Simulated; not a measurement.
**Stress against strain in InSe**

```
CELL_PARAMETERS angstrom
2.00000 1.15470 8.31667
-2.00000 1.15470 8.31667
0.00000 -2.30940 8.31667
ATOMIC_POSITIONS crystal
In 0.00000 0.00000 0.00000
In 0.11220 0.11220 0.11220
Se 0.61550 0.61550 0.61550
Se 0.83000 0.83000 0.83000
```

Atoms are numbered in the order listed.

The conventional cell has a = 4.000 Å, b = 4.000 Å, c = 24.950 Å, α = 90.00°, β = 90.00°, γ = 120.00°. In (atom 1) has 3 Se at 2.64 Å and 1 In at 2.80 Å as nearest neighbours. In (atom 2) is surrounded by 3 Se at 2.64 Å and 1 In at 2.80 Å. Around Se (atom 3) lie 3 In at 2.64 Å. Se (atom 4) has 3 In at 2.64 Å as nearest neighbours.

The cell is COD entry 1534648, which may be a prediction rather than a measurement; nothing was relaxed.

Spin–orbit coupling is left out, though it moves levels of the heavy atoms by tenths of an eV or more.

Method: DFT, PBE, all-electron LAPW, scalar-relativistic.

Settings: a Γ-centred 7×7×7 k mesh, Fermi–Dirac smearing of 0.01 eV, basis error target 1 meV/atom, no spin polarisation.

The strain is applied along the Cartesian axes of the cell as listed (the other components stay zero). Fractional coordinates are held (clamped ions).

σ is the change of stress from the unstrained cell, whose pressure is 2.91 GPa (positive in compression); in σ tension is positive, so slopes are stress–strain coefficients at that pressure.

Only quantities that a quadratic follows smoothly over the whole series are listed; rougher ones are left out.

```tsv
εzz	σzz (GPa)	σxx (GPa)
-0.0300	-3.24	-1.13
-0.0100	-1.01	-0.35
0.0000	0.00	0.00
0.0100	0.94	0.34
0.0200	1.82	0.65
0.0300	2.65	0.95
```

**Question.** Fit the series and read off the stiffness at zero strain.

**Answer.** Least-squares fits y = p0 + p1 x + p2 x² to the rows give σzz (GPa): p1 = 98, p2 = -330; σxx (GPa): p1 = 34.6, p2 = -100. So C33 = 98 GPa and C13 = 35 GPa, for these axes.

**Question.** One run, at εzz = -0.0200, is withheld. Predict its row.

**Answer.** The fits give -2.09, -0.73; the run gave -2.09, -0.73.

Timing: 7 timed runs behind this (inputs of 4 atoms) took 2.3 to 2.8 min of wall time each (median 2.6 min), on one thread of Arm Neoverse V1 or Arm Neoverse V2. Launch command: `dft run input.yaml --threads 1 --pin off --max-ram 4096MiB --backend cpu --events-out ev --progress --plain --runs-dir out`. The hosts were shared, and the program was a development build.
